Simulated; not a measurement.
Input and command of a calculation (plane waves; scalar-relativistic PAW potentials unless the input names others):

```yaml
crystal:
  lattice:
    - [3.86121411, -0.09653035, 0.0]
    - [-0.09656735, 3.86269408, 0.0]
    - [0.0, 0.0, 2.59053333]
  atoms:
    - { symbol: Sn, position: [0.5, 0.5, 0.5] }
    - { symbol: Sn, position: [0.0, 0.0, 0.0] }
    - { symbol: O, position: [0.3064962475, 0.3066616298, 0.0] }
    - { symbol: O, position: [0.8064962475, 0.1933383702, 0.5] }
    - { symbol: O, position: [0.1935037525, 0.8066616298, 0.5] }
    - { symbol: O, position: [0.6935037525, 0.6933383702, 0.0] }
basis:
  ecutwfc: 420
kpoints:
  mp_grid: { grid: [6, 6, 8] }
hamiltonian:
  xc: pbe
scf:
  occupations: { method: gaussian, width: 0.05 }
  max_iter: 80
output:
  forces: true
  eigenvalues: true
  stress: true
```

```bash
dft run input.yaml --threads 1 --pin off --max-ram 2560MiB --backend cpu --events-out ev --progress --plain --runs-dir out
```

Abridged log:
```
Basis set: ecut = 420 eV, 777 PW (Γ), exchange–correlation on 54×54×36 points (8 copies of the dense FFT grid, shifted against one another)
Bands: 32, of which v1, the nominal top of the filled ones, is band 26 counted from 1 (25 counted from 0)
Symmetry: 4 space group operations
k-points: 100 of 288
SCF iter   1: F=—  HF=-14282.681483 eV  |F-HF|=—  |Δ(HF+E_count)|=         —  Δρ=4.32e-2  dr2=5.06e-1  ethr=1.77e-3  ⟨swp⟩=8.8  Hψ=18639  notcnv=0  defer=1
SCF iter   2: F=—  HF=-14282.479290 eV  |F-HF|=—  |Δ(HF+E_count)|=   2.02e-1  Δρ=1.83e-2  dr2=5.07e-2  ethr=9.74e-4  ⟨swp⟩=3.4  Hψ=8184  notcnv=0  defer=180
SCF iter   3: F=—  HF=-14282.465593 eV  |F-HF|=—  |Δ(HF+E_count)|=   1.37e-2  Δρ=7.16e-3  dr2=5.92e-3  ethr=9.76e-5  ⟨swp⟩=3.2  Hψ=6624  notcnv=0  defer=180
SCF iter   4: F=—  HF=-14282.464940 eV  |F-HF|=—  |Δ(HF+E_count)|=   6.53e-4  Δρ=2.85e-3  dr2=1.35e-3  ethr=1.14e-5  ⟨swp⟩=3.3  Hψ=6863  notcnv=0  defer=83
automatic band count: iteration 4 solves 31 bands in place of 32: the levels show a gap, and the empty bands left out lie too high to hold charge; the band table lists the bands solved (type scf.n_extra_bands for more)
SCF iter   5: F=—  HF=-14282.464644 eV  |F-HF|=—  |Δ(HF+E_count)|=   2.96e-4  Δρ=3.96e-4  dr2=1.28e-5  ethr=2.59e-6  ⟨swp⟩=3.3  Hψ=6376  notcnv=0  defer=83
SCF iter   6: F=—  HF=-14282.465118 eV  |F-HF|=—  |Δ(HF+E_count)|=   4.74e-4  Δρ=9.69e-5  dr2=1.05e-6  ethr=2.45e-8  ⟨swp⟩=3.3  Hψ=6650  notcnv=0  defer=83
SCF iter   7: F=-14282.465118 eV  HF=-14282.465119 eV  |F-HF|=2.84e-8  |Δ(HF+E_count)|=   4.75e-7  Δρ=1.12e-5  dr2=4.30e-8  ethr=1.92e-10  ⟨swp⟩=14.2  Hψ=20343  notcnv=0
SCF 1 converged in 7 iterations: F = -14282.465118 eV  dr2 = 4.30e-8
SCF converged after 7 iterations
Free energy (F): -14282.465118 eV
Harris-Foulkes:  -14282.465119 eV  (|F-HF|=2.84e-8)
Internal energy: -14282.465118 eV  (E = F + TS)
E sigma→0 (E₀):  -14282.465118 eV
Fermi energy:    27.615678 eV
--- Forces (eV/Å), atoms counted from 1 ---
  atom   1  Sn     0.00000000     0.00000000     0.00000000
  atom   2  Sn     0.00000000     0.00000000     0.00000000
  atom   3  O     -2.61381456    -2.59308354     0.00000000
  atom   4  O     -5.04661890     5.03207650     0.00000000
  atom   5  O      5.04661890    -5.03207650     0.00000000
  atom   6  O      2.61381456     2.59308354     0.00000000
--- Stress (GPa, compression-positive) ---
      508.254077      59.150783       0.000000
       59.150783     508.391056       0.000000
        0.000000       0.000000     663.087081
  P = ⅓ Tr σ = 559.9107 GPa (5599.107 kbar)
```

**Question.** The run was meant for a cell not far from equilibrium. What is wrong with this input?

**Answer.** The fault is a lattice far too small (lattice vectors times 0.800). Setting it back cures it. The run converged all the same, with an energy at zero smearing 5.9 eV/atom above the reference's, pressure 559.91 GPa, largest force 7.127 eV/Å, gap on the mesh 7.64 eV, so convergence alone doesn't show that an input is right. A reference run of the cell with lattice vectors 4.8265 -0.1207 0.0000; -0.1207 4.8284 0.0000; 0.0000 0.0000 3.2382 Å and the atoms in their places converged with pressure 0.58 GPa, largest force 0.158 eV/Å, gap on the mesh 0.68 eV.

It took 8.8 s on 1 thread of Arm Neoverse V2, on a shared host, peak memory 0.35 GiB.